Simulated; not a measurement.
# TiSi: what a set of calculations says

Plane-wave DFT with scalar-relativistic PAW potentials. The crystal relaxes under PBE to Cmmm with a = 3.630 Å, b = 4.224 Å, c = 3.814 Å, 14.62 Å³/atom. No spin polarisation.

```cif
data_structure
_symmetry_space_group_name_H-M 'Cmmm'
_symmetry_Int_Tables_number 65
_cell_length_a 3.6297
_cell_length_b 4.2237
_cell_length_c 3.8139
_cell_angle_alpha 90.000
_cell_angle_beta 90.000
_cell_angle_gamma 90.000
_cell_volume 58.47
loop_
_atom_site_label
_atom_site_type_symbol
_atom_site_symmetry_multiplicity
_atom_site_Wyckoff_symbol
_atom_site_fract_x
_atom_site_fract_y
_atom_site_fract_z
_atom_site_occupancy
Ti1 Ti 2 b 0.00000 0.50000 0.00000 1
Si1 Si 2 d 0.00000 0.00000 0.50000 1
```

Each line comes from a run of its own, at the level named and at that level's relaxed cell.

- Compression. PBEsol: B0 = 138 GPa, B' = 4.3.
- Elasticity. PBEsol: B = 142, G = 57, E = 150 GPa, ν = 0.32 (Hill); the softest strain has 16 GPa, and in a metal so soft a constant, and with it G and E, hangs on mesh and smearing.
- Surfaces. PBE: (100) TiSi 1.59 J/m², work function 3.86 eV.
- Under pressure. PBEsol: at 20 GPa the volume is 89.3 % of its rest value, relaxed within the start's symmetry (group found there: Cmmm).

All values are for 0 K without zero-point motion.

Cost: 17 of the runs behind this (inputs of 8 to 28 atoms) took 6.1 s to 8.4 min of wall time each (median 63 s), on 1 to 4 threads of various Arm Neoverse and Intel Xeon processors. The hosts were shared, so the times are rough. The program was a development build.
